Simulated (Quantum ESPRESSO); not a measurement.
TiRh in Quantum ESPRESSO: the effect of target pressure

TiRh:

```xyz
2
Lattice="3.1152 0.0000 0.0000 0.0000 3.1152 0.0000 0.0000 0.0000 3.1152" Properties=species:S:1:pos:R:3 pbc="T T T"
Rh    0.0000    0.0000    0.0000
Ti    1.5576    1.5576    1.5576
```

The cell comes from a database or a generator and needn't be the stable form of this composition.

Alike in all runs:

* Program: Quantum ESPRESSO 7.5
* Task: relaxation of cell and atoms
* Functional: PBEsol
* Potentials or basis: GBRV 1.5 PBEsol
* Cutoff: 707 eV
* Density cutoff: 5633 eV
* k mesh: 9 × 9 × 9
* Occupations: fermi-dirac, width 0.05 eV
* Spin: no spin polarisation

Each run relaxes the cell or the atoms first.

Problem. One run gave: relaxed volume 13.37 Å³/atom. Which target pressure did it use?
A. 20 GPa
B. 0 GPa
C. 10 GPa
D. 2 GPa
E. 5 GPa

Solution. A.

```csv
target pressure,relaxed volume (Å³/atom)
0 GPa,14.49
2 GPa,14.35
5 GPa,14.16
10 GPa,13.87
20 GPa,13.37
30 GPa,12.94
```

Cost: 6 timed runs behind this (PBEsol cell relaxation; inputs of 2 atoms) took 52 to 66 s of wall time each (median 59 s), on 2 MPI ranks of Arm Neoverse V2. Launch command: `OMP_NUM_THREADS=1 mpirun -n 2 pw.x -nk 2 -in pw.in > pw.out`. The hosts were shared, so the times are rough.
